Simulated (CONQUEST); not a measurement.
BaIBr in CONQUEST: convergence with k mesh

The system is BaIBr.

```
CELL_PARAMETERS angstrom
5.12429 0.00000 0.00000
0.00000 8.81446 0.00000
0.00000 0.00000 10.19168
ATOMIC_POSITIONS crystal
Ba 0.24641 0.23160 0.87918
Ba 0.75954 0.76715 0.12298
Ba 0.75530 0.26384 0.37091
Ba 0.25273 0.72299 0.62465
I 0.25018 0.97620 0.33125
I 0.74757 0.03358 0.67134
I 0.74089 0.53178 0.82898
I 0.25352 0.47160 0.17160
Br 0.24730 0.35779 0.56498
Br 0.75486 0.63952 0.43090
Br 0.73902 0.13764 0.07166
Br 0.25084 0.86505 0.93561
```

The cell comes from a database or a generator and needn't be the stable form of this composition.

The cell isn't the ideal one: atoms moved at random.

```yaml
Program: CONQUEST 1.3
Task: convergence study
Functional: PBEsol
Potentials_or_basis: PseudoDojo NC PBEsol, DZP, grid cutoff 120 Ha
k_mesh: 1 × 1 × 1
Occupations: fermi-dirac, width 0.05 eV
Spin: no spin polarisation
```

These are the settings of the first run; the series varies k mesh, with any setting tied to it.

Hardware: 1 thread of AMD EPYC 7B13 (Zen 3), on a shared host.

| k mesh | energy less the tightest run, at zero smearing (meV/atom) | pressure (GPa) | largest force (eV/Å) | gap on the mesh (eV) | SCF cycles | CPU time (s) | peak memory (GiB) |
| --- | --- | --- | --- | --- | --- | --- | --- |
| 1 × 1 × 1 | 146.61 | -0.62 | 0.559 | 3.341 | 7 | 96 | 2.4 |
| 2 × 1 × 1 | 11.66 | -1.35 | 0.363 | 3.354 | 7 | 98 | 2.4 |
| 3 × 2 × 2 | 0.47 | -1.41 | 0.321 | 3.364 | 7 | 110 | 2.4 |
| 4 × 3 × 2 | 0.06 | -1.41 | 0.322 | 3.365 | 7 | 110 | 2.4 |
| 5 × 3 × 3 | 0.00 | -1.41 | 0.322 | 3.365 | 7 | 120 | 2.4 |
| 7 × 4 × 4 | 0.00 | -1.41 | 0.322 | 3.365 | 7 | 170 | 2.4 |
| 8 × 5 × 4 | 0.00 | -1.41 | 0.322 | 3.365 | 7 | 190 | 2.4 |

Against the tightest run, the energy stays within 1 meV/atom from 3 × 2 × 2 on; the pressure stays within 0.1 GPa from 2 × 1 × 1 on; the largest force stays within 0.005 eV/Å from 3 × 2 × 2 on; the gap on the mesh stays within 0.01 eV from 3 × 2 × 2 on. Meshes of other sizes hit other points, so gaps and Fermi surfaces needn't settle smoothly. The tightest run that finished is the yardstick and may itself not be fully converged.

Caveat, for the tightest run too: spin-orbit coupling is left out, which moves the levels of the heavy elements; an odd mesh through Γ misses points on the zone boundary, where band edges often lie; the basis of atomic orbitals isn't converged, which shifts pressures, moduli and gaps.
